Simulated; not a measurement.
**How far is PAW off for SiO2?**

```yaml
crystal:
  lattice:
    - [-2.34346, 2.38090, 3.74400]
    - [2.38090, -2.34346, 3.74400]
    - [2.36720, 2.36720, -3.72026]
  atoms:
    - { symbol: Si, position: [0.00000, 0.00000, 0.00000] }
    - { symbol: Si, position: [0.75000, 0.25000, 0.50000] }
    - { symbol: O, position: [0.99838, 0.62500, 0.87338] }
    - { symbol: O, position: [0.37500, 0.24838, 0.37338] }
    - { symbol: O, position: [0.75162, 0.12500, 0.12662] }
    - { symbol: O, position: [0.87500, 0.00162, 0.62662] }
```

Atom numbers follow the list: Si1, Si2, O3, O4, O5, O6.

The cell is COD entry 9006285, as deposited and not checked against the literature; nothing was relaxed. The listed cell was then made from it by scaling, straining or moving an atom.

Methods: DFT, PBE, PAW with the program's default frozen-core files, scalar-relativistic; DFT, PBE, all-electron PAW with datasets made for the crystal, scalar-relativistic; DFT, PBE, all-electron LAPW, scalar-relativistic.

For PAW: a Γ-centred 7×7×7 k mesh, Fermi–Dirac smearing of 0.03 eV, cutoff 420 eV, no spin polarisation. The crystal-made all-electron datasets (AE datasets) take a cutoff of 560 eV at this cell. LAPW targets a basis error of 1 meV/atom. The runs share mesh, smearing and spin set-up. Plane-wave (PAW) pressures include the program's estimate of the Pulay term.

Stress and pressure are positive in compression.

The change that made this cell: equal xy, yz and zx engineering shear strains of +1 %.

```tsv
quantity	PAW	AE datasets	LAPW
pressure (GPa)	3.57	3.56	3.56
stress xx (GPa)	4.23	4.22	4.22
stress zz (GPa)	2.27	2.25	2.25
stress yz (GPa)	-1.82	-1.82	-1.82
stress xz (GPa)	-1.82	-1.82	-1.82
stress xy (GPa)	-1.08	-1.08	-1.08
force on Si1, y (eV/Å)	0.481	0.483	0.483
force on O3, x (eV/Å)	-0.310	-0.310	-0.310
force on O5, y (eV/Å)	-0.244	-0.245	-0.244
band gap (eV)	6.025	6.033	6.033
```

PAW's pressure differs from the LAPW value by about 0.01 GPa or less.

Cost: 3 timed runs behind this (inputs of 6 atoms) took 5 s to 2 min of wall time each, on 2 threads of Intel Xeon 6975P-C (Granite Rapids). Launch command: `dft run input.yaml --threads 2 --pin off --max-ram 6144MiB --backend cpu --events-out ev --progress --plain --runs-dir out`. The hosts were shared with other jobs. The program was a development build.
